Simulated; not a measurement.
B2O3 (Cmc2_1) from a database of computed structures, relaxed with r2SCAN: space group Cmc2_1 (No. 36), orthorhombic; a = 7.808 Å, b = 4.617 Å, c = 4.132 Å in the conventional setting, 7.45 Å³ an atom. Around B lie 4 O at 1.38–1.51 Å; around O lie 2 B at 1.38 Å; around O lie 3 B at 1.49–1.51 Å. The primitive cell holds 10 atoms in 74.48 Å³. The values are computed, spin-unpolarised, and not measurements.

Computed values: HSE06 (6×6×6) gives a least gap of 10.63 eV and a least direct gap of 10.89 eV. PBEsol's static dielectric constant, on its own cell and averaged over directions, is 6.3.

Task: What is the density?

Result: The cell holds 4 B, 6 O: M = 4×10.810 + 6×15.999 = 139.23 u in V = 74.48 Å³. ρ = 1.66054 × M/V = 1.66054 × 139.23/74.48 = 3.104 g/cm³, for the static r2SCAN lattice.

Task: At what wavelength does absorption set in by HSE06, excitons left aside?

Result: λ = 1239.84 eV nm/E: 117 nm for the least gap, where it needs phonons and is weak, and 114 nm for direct transitions. That lies in the ultraviolet, so by this gap the crystal is transparent to visible light.

Task: As a gate dielectric 4 nm thick, what equivalent oxide thickness and capacitance would it have, with 3.9 for amorphous SiO₂?

Result: EOT = t × 3.9/κ = 4 × 3.9/6.3 = 2.48 nm; C/A = ε₀κ/t = 8.854 × 6.3/4 = 13.9 fF/µm². This takes the ideal crystal's mean κ, without interface layers.

The meshes of the hybrids are coarse, so their gaps aren't converged to the digits shown.

Wall times: PBE band structure (10 atoms), 11 s; r2SCAN single point (10 atoms), 12 s; PBEsol relaxation (10 atoms), 28 s; PBE relaxation (10 atoms), 40 s; r2SCAN relaxation (10 atoms), 59 s; PBEsol phonon run, 2.5 min; HSE06 single point (10 atoms), 6 min. They ran on 4 threads of AMD EPYC (Zen 3). This isn't a like-for-like benchmark. The hosts were shared, and the program was a development build.
